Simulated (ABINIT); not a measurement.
# CoCN: single point with PBEsol

The system is CoCN.

```
Co N C
1.0
     1.40199    0.80944    3.60704
    -1.40199    0.80944    3.60704
     0.00000   -1.61888    3.60704
Co N C
1 1 1
Direct
  0.00250 0.00250 0.00250
  0.56183 0.56183 0.56183
  0.44488 0.44488 0.44488
```

The cell comes from a database or a generator and needn't be the stable form of this composition.

```yaml
Program: ABINIT 10.8.3 (patched build)
Task: single point
Functional: PBEsol
Potentials_or_basis: PseudoDojo NC SR PBEsol v0.4.1 standard
Cutoff: 1143 eV
k_mesh: 8 × 8 × 8
Occupations: fermi-dirac, width 0.05 eV
Spin: collinear spin, ferromagnetic start
Starting_moments: "[2.0, 0.0, 0.0] μB"
```

The pressure is -11.4 GPa and the largest force is 0.427 eV/Å. The band gap on the k mesh is none (metal or under the smearing width) and the net moment is 0.00 μB per cell. The valence electrons inside the program's atomic spheres are Co 15.33; N 5.59; C 4.50.

Forces on the atoms (eV/Å):
```
Co   0.000  0.000 -0.053
N    0.000  0.000  0.427
C    0.000  0.000 -0.374
```

Stress tensor (GPa, compression positive):
```
-12.37   0.00   0.00
  0.00 -12.37   0.00
  0.00   0.00  -9.54
```

Levels at points of the mesh, in eV from the Fermi level:
Spin up:
| k point | band 11 | band 12 | band 13 | band 14 | band 15 | band 16 |
| --- | --- | --- | --- | --- | --- | --- |
| (0.00, 0.00, 0.00) | -2.27 | -1.44 | -1.44 | -1.44 | 6.42 | 6.42 |
| (0.50, 0.00, 0.00) | -0.73 | -0.51 | 0.07 | 0.62 | 1.67 | 2.59 |
| (0.50, 0.50, 0.00) | -2.61 | -1.67 | -0.72 | 0.42 | 3.22 | 6.18 |
| (0.50, 0.50, 0.50) | -1.44 | -1.44 | 0.71 | 0.71 | 4.63 | 4.63 |
Spin down:
| k point | band 10 | band 11 | band 12 | band 13 | band 14 | band 15 | band 16 | band 17 |
| --- | --- | --- | --- | --- | --- | --- | --- | --- |
| (0.00, 0.00, 0.00) | -2.27 | -2.27 | -1.44 | -1.44 | -1.44 | 6.42 | 6.42 | 10.04 |
| (0.50, 0.00, 0.00) | -2.37 | -0.73 | -0.51 | 0.07 | 0.62 | 1.67 | 2.59 | 9.71 |
| (0.50, 0.50, 0.00) | -4.09 | -2.61 | -1.67 | -0.72 | 0.42 | 3.22 | 6.18 | 9.55 |
| (0.50, 0.50, 0.50) | -2.01 | -1.44 | -1.44 | 0.71 | 0.71 | 4.63 | 4.63 | 7.09 |

It took 4.5 min on 4 MPI ranks on Intel(R) Xeon(R) Processor @ 2.50GHz (Skylake/Cascade Lake) (shared host), peak memory 0.48 GiB a rank.

Caveat: the starting moments collapsed, and a magnetic state may lie lower. With open d or f shells a metallic result of PBEsol can be an artefact of self-interaction; +U or a hybrid may open a gap.
